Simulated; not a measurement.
## ZrSiO4: Ti on a Zr site

Level of theory: PBE, no spin polarisation, scalar-relativistic; plane waves to 420 eV (PAW set soft_2), k-mesh 2×2×2.

The relaxed host crystal (Kohn–Sham gap 4.59 eV):

```xyz
12
Lattice="-3.3388 3.3388 3.0117 3.3388 -3.3388 3.0117 3.3388 3.3388 -3.0117" Properties=species:S:1:pos:R:3 pbc="T T T"
Zr    0.0000    0.0000    0.0000
Zr    0.0000    3.3388    1.5059
Si    0.0000    0.0000    3.0117
Si    3.3388    0.0000    1.5059
O     3.3388    2.1117   -1.0862
O     4.5658    0.0000    0.4196
O     2.1117    0.0000    0.4196
O     0.0000    1.2271    1.9255
O     2.1117    3.3388    1.0862
O     3.3388    1.2271    2.5921
O     3.3388   -1.2271    2.5921
O     1.2271    0.0000    4.0980
```

Supercell of 36 atoms, rows of the matrix [[1,0,1],[0,-1,-1],[1,2,0]] times the cell vectors; Ti on a Zr site at (0.000, 0.000, 0.000) in fractions of the cell above. Atoms are relaxed at the host's cell. The cell loses 1 of its 6 Zr, so this is a heavily doped crystal.

Distances from the Ti atom (Å), by shell of the perfect crystal:

| shell | perfect crystal | relaxed, charge 0 |
| --- | --- | --- |
| 4 O | 2.15 | 2.13 |
| 4 O | 2.28 | 2.21 |
| 2 Si | 3.01 | 2.97 |

```
charge  gap of the cell on the mesh (eV)           carriers
     0                              2.34  none in the bands
```

On this mesh the host's own supercell has a gap of 4.62 eV.

Formation energy of the neutral defect: 2.54 eV, taking atoms from and to the elements' standard states (no corrections for gases), so it belongs to those chemical potentials alone.

Caveats: semilocal functionals make gaps too small, which shifts levels too; small supercell, so energies and levels can be off by tenths of an eV; the atoms kept the symmetry of the start, so a distorted state could lie lower.

Time and hardware: 4 of the runs behind this (inputs of 12 to 36 atoms) needed 2.3 to 18 s of wall time each, on 8 threads of Arm Neoverse V1. For example: PBE single point (36 atoms), 2.3 s; PBE relaxation (36 atoms), 16 s; PBE cell relaxation (12 atoms), 18 s. Launch command: `dft run input.yaml --threads 8 --pin off --max-ram 16384MiB --backend cpu --events-out ev --progress --plain --runs-dir out`. The times give a sense of scale, and aren't a controlled comparison. The machines were shared, and the program was a development build.
